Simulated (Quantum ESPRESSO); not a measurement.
ZrO:

```
Zr O
1.0
     0.00000    2.31000    2.31000
     2.31000    0.00000    2.31000
     2.31000    2.31000    0.00000
Zr O
1 1
Direct
  0.00000 0.00000 0.00000
  0.50000 0.50000 0.50000
```

| Quantity | Value |
| --- | --- |
| Program | Quantum ESPRESSO 7.5 |
| Task | single point |
| Functional | PBE |
| Potentials or basis | SSSP 1.3 efficiency PBE |
| Cutoff | 748 eV |
| Density cutoff | 5987 eV |
| k mesh | 10 × 10 × 10 |
| Occupations | fermi-dirac, width 0.05 eV |
| Spin | no spin polarisation |

On this cell: pressure -3.3 GPa; largest force zero by symmetry; band gap on the k mesh none (metal or under the smearing width).

The same run follows on a disturbed copy (atoms moved at random, drawn with an rms of 0.05 Å):

```xyz
2
Lattice="0.0000 2.3100 2.3100 2.3100 0.0000 2.3100 2.3100 2.3100 0.0000" Properties=species:S:1:pos:R:3 pbc="T T T"
Zr    0.0044    0.0593   -0.0264
O     2.3515    2.2776    2.3076
```

**Question.** What does the disturbed cell give?

**Answer.** The energy (extrapolated to zero smearing) moves by +16.5 meV/atom; pressure -2.2 GPa; largest force 0.663 eV/Å; band gap on the k mesh none (metal or under the smearing width).

Forces in eV/Å, atoms in the order of the input:
```
Zr   0.230 -0.603  0.148
O   -0.230  0.603 -0.148
```

Stress tensor (GPa, compression positive):
```
-2.72  0.26 -0.07
 0.26 -1.08  0.17
-0.07  0.17 -2.91
```

Run times: of two timed runs behind this (PBE single point; inputs of 2 atoms), the shorter took 14 s of wall time and the longer 96 s, on one thread of Intel Xeon Platinum 8488C (Sapphire Rapids). Launch command: `OMP_NUM_THREADS=1 pw.x -in pw.in > pw.out`. The hosts were shared with other jobs.
